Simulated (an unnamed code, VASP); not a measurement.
**MgSi in VASP and in the unnamed code**

```
CELL_PARAMETERS angstrom
2.90839 0.00000 0.00000
0.00000 2.90839 0.00000
0.00000 0.00000 4.10343
ATOMIC_POSITIONS crystal
Mg 0.06877 0.00000 0.00000
Si 0.50000 0.50000 0.50000
```

The cell comes from a database or a generator and needn't be the stable form of this composition.

Alike in both runs: task single point; functional r2SCAN; k mesh 9 × 9 × 7; occupations fermi-dirac, width 0.1 eV; no spin polarisation.

```csv
,VASP,unnamed code
version,VASP 6.6.1,unnamed code
potentials or method,"VASP PAW PBE potentials, release 64 (Mg, Si)","plane waves, PAW"
plane-wave cutoff (eV),520,500
valence electrons in the cell,6,14
```

```csv
,VASP,unnamed code,unnamed code less VASP
rms of the force components (eV/Å),0.197,0.199,+0.0023
```

Atom by atom the forces differ by 0.002 eV/Å (rms over components). The functional is the same, so the differences come from potentials, cutoffs and numerics. The two sets of potentials don't hold the same shells in valence.

Caveats: the PAW data sets were made with another functional, which shifts forces and pressure a little (VASP).

Time and hardware:

|  | VASP | unnamed code |
| --- | --- | --- |
| wall time | not given | 8.1 s |
| run on | 1 core | 1 thread |
| processor | Intel Xeon Platinum 8488C (Sapphire Rapids) | Arm Neoverse V1 |
| launch command | `mpirun -np 1 vasp_std > vasp.out` | not recorded |

Each run was timed once on a shared host, so it is rough. A run may also have computed things that aren't shown. The unnamed code was a development build.
